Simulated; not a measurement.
How settings move the G0W0 gap of NaF (Fm-3m)

A 2-atom cell of NaF (Fm-3m) from a materials database, relaxed with r2SCAN; one-shot G0W0 without spin-orbit coupling. Spin-unpolarised throughout; all numbers are computed.

```
Na F
1.0
     0.00000    2.29724    2.29724
     2.29724    0.00000    2.29724
     2.29724    2.29724    0.00000
Na F
1 1
Direct
  0.00000 0.00000 0.00000
  0.50000 0.50000 0.50000
```

Gaps are read over the mesh points alone. G0W0 values are finite-basis, finite-mesh values.
```csv
start,potentials,frequency model,mesh,empty bands,screening cutoff (eV),Kohn-Sham gap (eV),G0W0 gap (eV)
PBE,PAW,contour deformation,6×6×6,72,120,6.46,10.53
PBE,PAW,contour deformation,6×6×6,179,220,6.46,10.76
PBE,PAW,contour deformation,6×6×6,330,300,6.46,10.86
HSE06,PAW,contour deformation,6×6×6,179,220,8.63,11.81
r2SCAN,PAW,contour deformation,6×6×6,179,220,7.28,11.24
PBE0,PAW,contour deformation,6×6×6,179,220,9.40,12.03
PBE,PAW,Godby-Needs pole,6×6×6,179,220,6.46,10.77
PBE,PAW,contour deformation,10×10×10,39,80,6.46,10.50
PBE,norm-conserving,contour deformation,6×6×6,179,220,6.45,10.73
```

The quasiparticle gap on this mesh is 10.86 eV (direct at Γ), against 6.46 eV from PBE: +4.40 eV. Renormalisation factors Z lie between 0.80 and 0.90.

Raising bands and cutoff together moves the gap by +0.23 eV (120 to 220 eV), then +0.10 eV (220 to 300 eV); the last step is still large, so the basis limit isn't reached. Starting from HSE06 (8.63 eV against PBE's 6.46 eV) gives 11.81 eV, +1.05 eV from G0W0@PBE at the same screening cutoff. Starting from r2SCAN (7.28 eV against PBE's 6.46 eV) gives 11.24 eV, +0.48 eV from G0W0@PBE at the same screening cutoff. Starting from PBE0 (9.40 eV against PBE's 6.46 eV) gives 12.03 eV, +1.27 eV from G0W0@PBE at the same screening cutoff. The Godby-Needs plasmon pole differs from contour deformation by +0.01 eV. Norm-conserving potentials (wave cutoff 1320 eV against 420 eV) shift the quasiparticle gap by -0.03 eV and the PBE gap by -0.01 eV. r2SCAN runs take a wave cutoff of 500 eV.

Run times: 9 timed runs behind this (inputs of 2 atoms) took 5.2 s to 2.6 min of wall time each (median 11 s), on one NVIDIA H100 GPU, with 4 threads of AMD EPYC 7R13 (Zen 3). The hosts were shared, so the times are rough. The program was a development build.
